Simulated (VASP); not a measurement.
# PbSe: A learned difference between two levels of theory, by structures for the difference

PbSe, Pm-3m (no. 221), 16 atoms in the cell. PBE, delta-learned machine-learned force field; PAW potentials Pb, Se (PBE set).

| Structures for the difference | Force error with the learned difference (meV/Å) | Force error of the base level alone (meV/Å) | Time for a frame with the difference (s) | Time for a frame at the target level (s) | Time (s) |
|---|---|---|---|---|---|
| 8 | 39.5 | 49.2 | 6.3 | 72.1 | 1313 |
| 30 | 32.8 | 49.2 | 6.2 | 73.3 | 2966 |

Limits: this is another structure than the stable one of the compound.

## Input of the first row

INCAR.step1:
```
SYSTEM = PbSe
PREC     = Normal         ! precision mode
ENCUT    = 280            ! plane-wave cutoff, eV
EDIFF    = 1E-6           ! SCF threshold, eV
ISMEAR   = 0              ! smearing method
SIGMA    = 0.2            ! smearing width, eV
ALGO     = Normal         ! electronic algorithm
LREAL    = Auto         
LASPH    = .TRUE.         ! aspherical terms in the spheres
NELM     = 80             ! most SCF steps
NELMIN   = 4            
LWAVE    = .FALSE.        ! write WAVECAR
LCHARG   = .FALSE.        ! write CHGCAR
GGA      = PE             ! functional
KPAR     = 4            
IBRION   = 11             ! ionic algorithm
ISIF     = 2              ! what is computed and relaxed
NSW      = 8              ! ionic steps
ISYM     = 0             
```

INCAR.step2, as INCAR.step1 but for:
```
- PREC = Normal
- ENCUT = 280
- LREAL = Auto
+ PREC = Accurate
+ ENCUT = 350
+ LREAL = .FALSE.
```

INCAR.step3:
```
SYSTEM = PbSe
ML_LMLFF = .TRUE.       
ML_MODE  = select       
ML_ICRITERIA= 0            
ML_CTIFOR= 0.002        
LWAVE    = .FALSE.        ! write WAVECAR
LCHARG   = .FALSE.        ! write CHGCAR
```

INCAR.step4:
```
SYSTEM = PbSe
ML_LMLFF = .TRUE.       
ML_MODE  = refit        
LWAVE    = .FALSE.        ! write WAVECAR
LCHARG   = .FALSE.        ! write CHGCAR
```

INCAR.step7:
```
SYSTEM = PbSe
PREC     = Normal         ! precision mode
ENCUT    = 280            ! plane-wave cutoff, eV
EDIFF    = 1E-6           ! SCF threshold, eV
ISMEAR   = 0              ! smearing method
SIGMA    = 0.2            ! smearing width, eV
ALGO     = Normal         ! electronic algorithm
LREAL    = Auto         
LASPH    = .TRUE.         ! aspherical terms in the spheres
NELM     = 80             ! most SCF steps
NELMIN   = 4            
LWAVE    = .FALSE.        ! write WAVECAR
LCHARG   = .FALSE.        ! write CHGCAR
GGA      = PE             ! functional
KPAR     = 4            
IBRION   = 11             ! ionic algorithm
ISIF     = 2              ! what is computed and relaxed
NSW      = 8              ! ionic steps
ISYM     = 0            
ML_LMLFF = .TRUE.       
ML_MODE  = delta        
ML_OUTPUT_MODE= 1             
```

KPOINTS.step1:
```
k-points
0
Monkhorst-Pack
  2 2 2
```

KPOINTS.step2:
```
k-points
0
Monkhorst-Pack
  4 4 4
```

KPOINTS.step3:
```
k-points
0
Gamma
  1 1 1
```

POSCAR.fr.step1:
```
  0.003562748141    0.953405141226    0.970824036627
  0.013180797352    0.027297203791    0.477059520630
  0.981855810055    0.472613414374    0.983443901434
  0.000583676886    0.551888609927    0.468680358975
  0.479768419188    0.027140153577    0.011359440948
  0.515664835216    0.920667111345    0.507665321741
  0.509505917428    0.490205186288    0.015753628612
  0.496524497539    0.457054036375    0.524596325036
  0.195641724115    0.288390243812    0.256691152850
  0.212190149871    0.256551599366    0.797297222039
  0.220197814868    0.798193529059    0.247481295682
  0.240974152780    0.742010637231    0.770630876284
  0.677286048320    0.244418792774    0.279749518006
  0.731123341751    0.246955529887    0.780823192758
  0.705916021140    0.711352423858    0.274880492630
  0.710666459198    0.759207286672    0.788848806237

  0.977389828157    0.962009434667    0.983123570999
  0.053307873712    0.992145548160    0.511342472062
  0.978561332219    0.460570173839    0.014769687327
  0.982268108687    0.459016368788    0.519870002845
  0.465598525235    0.970920991707    0.023893956532
  0.531878783547    0.987636378208    0.501229178088
  0.477077022618    0.505912489129    0.020373126354
  0.522053757898    0.478583517131    0.535655860013
  0.306672295891    0.210355731708    0.297496784146
  0.224996868049    0.206240292811    0.798615336289
  0.207937061788    0.696998543550    0.262553088653
  0.283127893775    0.709302108395    0.726901436785
  0.818861638127    0.166309634523    0.252376129181
  0.750316722791    0.186681491030    0.748314823775
  0.724919435247    0.682864756947    0.277189628137
  0.782942133012    0.679968224991    0.747928485437

  0.989634001623    0.951287902746    0.006557927545
  0.953053793983    0.997526152765    0.528070446786
  0.009198931397    0.456715645991    0.120923037052
  0.050878851714    0.460643699055    0.572236506832
  0.481300641672    0.975280752456    0.043824063083
  0.487848348873    0.950217086789    0.553583571705
  0.500900795653    0.510858095953    0.999313429076
  0.549281075924    0.418142800337    0.530835680741
  0.217780797211    0.157640314947    0.249345820005
  0.279975397665    0.188949638856    0.765188480496
  0.283097432837    0.646916689195    0.330612273277
  0.229913524904    0.703469774710    0.810235410131
  0.744772719369    0.221768438939    0.268334254709
  0.750251371106    0.193846157020    0.816937129079
  0.765843054111    0.744864766576    0.262706038468
  0.745116330250    0.697744737875    0.748883928099

  0.974400411218    0.953616995097    0.003240963490
  0.002546921464    0.976970197125    0.528868489558
  0.093799814108    0.451807115643    0.058064023007
  0.045969295156    0.497585552863    0.570665685999
  0.521014103936    0.929385500309    0.129796958371
  0.495052913695    0.955454418242    0.581666331051
  0.548618365513    0.430753757323    0.056306130190
  0.535230258142    0.450540233108    0.564951566132
  0.299404566048    0.240768308438    0.349248856254
  0.335071135839    0.201834709015    0.840990229361
  0.313540364151    0.692781848388    0.303230533539
  0.279894258827    0.701976253038    0.812569218462
  0.779704483163    0.199073871908    0.334445386015
  0.810422436226    0.275601598533    0.790621060427
  0.839299028087    0.710814827810    0.294283234865
  0.736771804325    0.772550068051    0.780174772703

  0.001312615911    0.910795248835    0.014127239048
  0.997450514907    0.919952553119    0.519419731649
  0.018772320852    0.470837769662    0.144486572217
  0.069872114353    0.385500396422    0.624760223344
  0.450612014247    0.881945663608    0.117921871333
  0.505062401337    0.972758956180    0.607854776954
  0.546015526114    0.390476934629    0.014445447497
  0.593735665095    0.466189325328    0.483434355744
  0.303974021892    0.175954957033    0.316746373179
  0.287598237114    0.187677305182    0.880432870957
  0.270406532429    0.650410171950    0.393922088666
  0.302876671891    0.655315348108    0.855442241575
  0.826061170222    0.215326613246    0.285204442446
  0.786601175529    0.165749196108    0.793895349680
  0.749752924714    0.737296138350    0.297236800366
  0.818335858315    0.655324535985    0.756086197349

  0.984208769738    0.872326857618    0.062044790647
  0.022920935213    0.904729690848    0.509955866168
  0.005486920149    0.366731856797    0.001150610275
  0.043220593949    0.419188572237    0.490652400302
  0.511549022116    0.866004829005    0.002327938451
  0.495196576762    0.847632940662    0.503871380070
  0.580267357966    0.397922140663    0.962448471621
  0.553037393104    0.360573659946    0.481766767641
  0.262910768038    0.120884784439    0.241229446069
  0.306884923732    0.072829842909    0.740243956271
  0.245613095764    0.619856748764    0.237818165313
  0.290193768646    0.614857073267    0.835173942369
  0.772281631130    0.115352726009    0.329777755787
  0.756413023322    0.092370779458    0.782982208328
  0.770493787812    0.608329041661    0.269539095958
  0.766807050832    0.653904864257    0.713830800426

  0.010629629949    0.881626710545    0.024587694689
  0.976529892154    0.980509272461    0.536847196536
  0.933480988047    0.360798950749    0.078602500069
  0.984880286091    0.441639925906    0.606419054170
  0.498932764884    0.797195043758    0.054150103418
  0.538087763240    0.820108606467    0.547912764972
  0.436059194119    0.336165956585    0.052665202430
  0.486760415836    0.376316043686    0.564654483434
  0.185441416011    0.216241460813    0.356202802919
  0.273847434808    0.064192483743    0.807654205724
  0.249743953801    0.691496660109    0.330419107847
  0.241837957335    0.598170172369    0.845496837831
  0.718334441436    0.169444065483    0.302217297446
  0.715718875502    0.167348343260    0.793276724034
  0.811696662800    0.634053066311    0.318963620124
  0.775809634510    0.608532723197    0.856949908004
```

POSCAR.fr.step2:
```
  0.003562748141    0.953405141226    0.970824036627
  0.013180797352    0.027297203791    0.477059520630
  0.981855810055    0.472613414374    0.983443901434
  0.000583676886    0.551888609927    0.468680358975
  0.479768419188    0.027140153577    0.011359440948
  0.515664835216    0.920667111345    0.507665321741
  0.509505917428    0.490205186288    0.015753628612
  0.496524497539    0.457054036375    0.524596325036
  0.195641724115    0.288390243812    0.256691152850
  0.212190149871    0.256551599366    0.797297222039
  0.220197814868    0.798193529059    0.247481295682
  0.240974152780    0.742010637231    0.770630876284
  0.677286048320    0.244418792774    0.279749518006
  0.731123341751    0.246955529887    0.780823192758
  0.705916021140    0.711352423858    0.274880492630
  0.710666459198    0.759207286672    0.788848806237

  0.977389828157    0.962009434667    0.983123570999
  0.053307873712    0.992145548160    0.511342472062
  0.978561332219    0.460570173839    0.014769687327
  0.982268108687    0.459016368788    0.519870002845
  0.465598525235    0.970920991707    0.023893956532
  0.531878783547    0.987636378208    0.501229178088
  0.477077022618    0.505912489129    0.020373126354
  0.522053757898    0.478583517131    0.535655860013
  0.306672295891    0.210355731708    0.297496784146
  0.224996868049    0.206240292811    0.798615336289
  0.207937061788    0.696998543550    0.262553088653
  0.283127893775    0.709302108395    0.726901436785
  0.818861638127    0.166309634523    0.252376129181
  0.750316722791    0.186681491030    0.748314823775
  0.724919435247    0.682864756947    0.277189628137
  0.782942133012    0.679968224991    0.747928485437

  0.989634001623    0.951287902746    0.006557927545
  0.953053793983    0.997526152765    0.528070446786
  0.009198931397    0.456715645991    0.120923037052
  0.050878851714    0.460643699055    0.572236506832
  0.481300641672    0.975280752456    0.043824063083
  0.487848348873    0.950217086789    0.553583571705
  0.500900795653    0.510858095953    0.999313429076
  0.549281075924    0.418142800337    0.530835680741
  0.217780797211    0.157640314947    0.249345820005
  0.279975397665    0.188949638856    0.765188480496
  0.283097432837    0.646916689195    0.330612273277
  0.229913524904    0.703469774710    0.810235410131
  0.744772719369    0.221768438939    0.268334254709
  0.750251371106    0.193846157020    0.816937129079
  0.765843054111    0.744864766576    0.262706038468
  0.745116330250    0.697744737875    0.748883928099

  0.974400411218    0.953616995097    0.003240963490
  0.002546921464    0.976970197125    0.528868489558
  0.093799814108    0.451807115643    0.058064023007
  0.045969295156    0.497585552863    0.570665685999
  0.521014103936    0.929385500309    0.129796958371
  0.495052913695    0.955454418242    0.581666331051
  0.548618365513    0.430753757323    0.056306130190
  0.535230258142    0.450540233108    0.564951566132
  0.299404566048    0.240768308438    0.349248856254
  0.335071135839    0.201834709015    0.840990229361
  0.313540364151    0.692781848388    0.303230533539
  0.279894258827    0.701976253038    0.812569218462
  0.779704483163    0.199073871908    0.334445386015
  0.810422436226    0.275601598533    0.790621060427
  0.839299028087    0.710814827810    0.294283234865
  0.736771804325    0.772550068051    0.780174772703

  0.001312615911    0.910795248835    0.014127239048
  0.997450514907    0.919952553119    0.519419731649
  0.018772320852    0.470837769662    0.144486572217
  0.069872114353    0.385500396422    0.624760223344
  0.450612014247    0.881945663608    0.117921871333
  0.505062401337    0.972758956180    0.607854776954
  0.546015526114    0.390476934629    0.014445447497
  0.593735665095    0.466189325328    0.483434355744
  0.303974021892    0.175954957033    0.316746373179
  0.287598237114    0.187677305182    0.880432870957
  0.270406532429    0.650410171950    0.393922088666
  0.302876671891    0.655315348108    0.855442241575
  0.826061170222    0.215326613246    0.285204442446
  0.786601175529    0.165749196108    0.793895349680
  0.749752924714    0.737296138350    0.297236800366
  0.818335858315    0.655324535985    0.756086197349

  0.984208769738    0.872326857618    0.062044790647
  0.022920935213    0.904729690848    0.509955866168
  0.005486920149    0.366731856797    0.001150610275
  0.043220593949    0.419188572237    0.490652400302
  0.511549022116    0.866004829005    0.002327938451
  0.495196576762    0.847632940662    0.503871380070
  0.580267357966    0.397922140663    0.962448471621
  0.553037393104    0.360573659946    0.481766767641
  0.262910768038    0.120884784439    0.241229446069
  0.306884923732    0.072829842909    0.740243956271
  0.245613095764    0.619856748764    0.237818165313
  0.290193768646    0.614857073267    0.835173942369
  0.772281631130    0.115352726009    0.329777755787
  0.756413023322    0.092370779458    0.782982208328
  0.770493787812    0.608329041661    0.269539095958
  0.766807050832    0.653904864257    0.713830800426

  0.010629629949    0.881626710545    0.024587694689
  0.976529892154    0.980509272461    0.536847196536
  0.933480988047    0.360798950749    0.078602500069
  0.984880286091    0.441639925906    0.606419054170
  0.498932764884    0.797195043758    0.054150103418
  0.538087763240    0.820108606467    0.547912764972
  0.436059194119    0.336165956585    0.052665202430
  0.486760415836    0.376316043686    0.564654483434
  0.185441416011    0.216241460813    0.356202802919
  0.273847434808    0.064192483743    0.807654205724
  0.249743953801    0.691496660109    0.330419107847
  0.241837957335    0.598170172369    0.845496837831
  0.718334441436    0.169444065483    0.302217297446
  0.715718875502    0.167348343260    0.793276724034
  0.811696662800    0.634053066311    0.318963620124
  0.775809634510    0.608532723197    0.856949908004
```

6 further input files aren't shown.

Commands (each step's output is kept before the next begins):
```
cat potpaw_PBE.64/Pb/POTCAR potpaw_PBE.64/Se/POTCAR > POTCAR
# POSCAR.fr: 7 further structures after the one in POSCAR, taken evenly from ML_AB
cp INCAR.step1 INCAR
cp KPOINTS.step1 KPOINTS
cp POSCAR.step1 POSCAR
mpirun -np 4 vasp_std < POSCAR.fr > vasp.out
# POSCAR.fr: 7 further structures after the one in POSCAR, taken evenly from ML_AB
cp INCAR.step2 INCAR
cp KPOINTS.step2 KPOINTS
mpirun -np 4 vasp_std < POSCAR.fr > vasp.out
# ML_AB written from the two interactive runs: energies, forces and stresses of the target level less those of the base level
cp INCAR.step3 INCAR
cp KPOINTS.step3 KPOINTS
cp POSCAR.step3 POSCAR
mpirun -np 4 vasp_gam > vasp.out
cp ML_ABN ML_AB
cp INCAR.step4 INCAR
mpirun -np 4 vasp_gam > vasp.out
# POSCAR.test: 7 further structures after the one in POSCAR, taken evenly from XDATCAR of a force-field run
cp INCAR.step1 INCAR
cp KPOINTS.step1 KPOINTS
cp POSCAR.step5 POSCAR
mpirun -np 4 vasp_std < POSCAR.test > vasp.out
# POSCAR.test: 7 further structures after the one in POSCAR, taken evenly from XDATCAR of a force-field run
cp INCAR.step2 INCAR
cp KPOINTS.step2 KPOINTS
mpirun -np 4 vasp_std < POSCAR.test > vasp.out
cp ML_FFN ML_FF
# POSCAR.test: 7 further structures after the one in POSCAR, taken evenly from XDATCAR of a force-field run
cp INCAR.step7 INCAR
cp KPOINTS.step1 KPOINTS
mpirun -np 4 vasp_std < POSCAR.test > vasp.out
```

Changes of the last row against the first:
```
(steps 1 and 2)
- NSW = 8
+ NSW = 30
```

VASP 6.6.1 took 1313 s on 4 cores (AMD EPYC 9R45 (Zen 5)), a shared host.
